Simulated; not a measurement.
# ScB2: what symmetry allows forces and stress to be

```
Sc B
1.0
     3.21256    0.00000    0.00000
    -1.60628    2.78216    0.00000
     0.00000    0.00000    3.90671
Sc B
1 2
Direct
  0.00000 0.00000 0.03161
  0.33333 0.66667 0.50566
  0.66667 0.33333 0.46272
```

All numbers below come from an electronic-structure code, DFT PBEsol, scalar-relativistic, plane waves, PAW.

Plane waves to 420 eV, a k mesh through Γ of 15×15×10 on the computed 3-atom cell and Gaussian smearing (0.10 eV); no spin polarisation.

This distorted cell has space group P3m1, with 6 operations.

**Question.** Without a calculation: in which directions can each atom feel a force?

**Answer.** A force must be left unchanged by every operation that keeps its atom in place, so it lies in the space that those operations leave fixed. Atoms that the group maps onto each other feel forces of one size.
```json
{"atom": "Sc1", "site symmetry": "3m.", "operations at the site": "6", "equivalent to atom": "1", "allowed force (Cartesian)": "along (0.00, 0.00, 1.00)"}
{"atom": "B2", "site symmetry": "3m.", "operations at the site": "6", "equivalent to atom": "2", "allowed force (Cartesian)": "along (0.00, 0.00, 1.00)"}
{"atom": "B3", "site symmetry": "3m.", "operations at the site": "6", "equivalent to atom": "3", "allowed force (Cartesian)": "along (0.00, 0.00, 1.00)"}
```

That leaves 3 independent force components of 9, tied by 1 condition that the forces sum to zero, so 2 remain. A relaxation in this cell that keeps the symmetry moves the atoms in these directions alone.

**Question.** And the stress tensor?

**Answer.** It must be invariant under the point group, which leaves 2 independent components: yz, xz, xy vanish; xx = yy.

**Question.** Do the computed values obey this?

**Answer.** Yes. Forces (eV/Å):
```
Sc1  0.000  0.000 -0.703
B2   0.000  0.000 -0.613
B3   0.000  0.000  1.316
```

Stress (GPa, compression positive, xx yy zz yz xz xy): -14.87 -14.87 -31.40 0.00 0.00 0.00. The program imposes the same operations on density, forces and stress, so this confirms the analysis and is no independent test of the calculation.

Cost: the PBEsol single point behind this (3 atoms in its input) took 7.2 s of wall time on one thread (processor not recorded). The program was a development build.
